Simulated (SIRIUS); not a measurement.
## MnSe: equation of state with PBEsol

MnSe:

```
Se Mn
1.0
     0.00000    2.91000    2.91000
     2.91000    0.00000    2.91000
     2.91000    2.91000    0.00000
Se Mn
1 1
Cartesian
  4.3650 4.3650 4.3650
  0.0000 0.0000 0.0000
```

```yaml
Program: SIRIUS 7.12.0
Task: equation of state
Functional: PBEsol
Potentials_or_basis: all-electron FP-LAPW
Cutoff: 201 eV
Basis: apw+lo standard
k_mesh: 8 × 8 × 8
Occupations: fermi-dirac, width 0.05 eV
Spin: collinear spin, ferromagnetic start
Starting_moments: "[0.0, 4.0] μB"
Muffin_tin_radii: Mn 2.29, Se 2.29 bohr
Basis_cutoff_gk_cutoff: 3.84 1/bohr
Cutoff_of_density_and_potential_pw_cutoff: 20 1/bohr
lmax_of_the_basis: 10
lmax_of_density_and_potential: 8
Valence_relativity: iora
Core_states: Mn 1s2s2p, Se 1s2s2p3s
Local_orbitals_radial_functions: Mn 13, Se 13
Smallest_sphere_radius_times_basis_cutoff: 8.79
```

| Property | Result |
| --- | --- |
| Equilibrium volume | 24.38 Å³/atom (rough: see the caveat) |
| Bulk modulus | 42 GPa (rough) |

Energy against volume, from the lowest point:
```csv
volume (Å³/atom),energy (meV/atom)
23.164,7.99
23.656,2.90
24.149,0.00
24.642,0.04
25.135,2.93
25.628,8.09
26.121,15.56
```

All runs of the series together: 15 min on 1 thread of AMD EPYC 7R43 64-Core Processor (Zen 3), with other jobs on the host.

Caveat: the fit is doubtful: noisy points or a state that changes with volume.
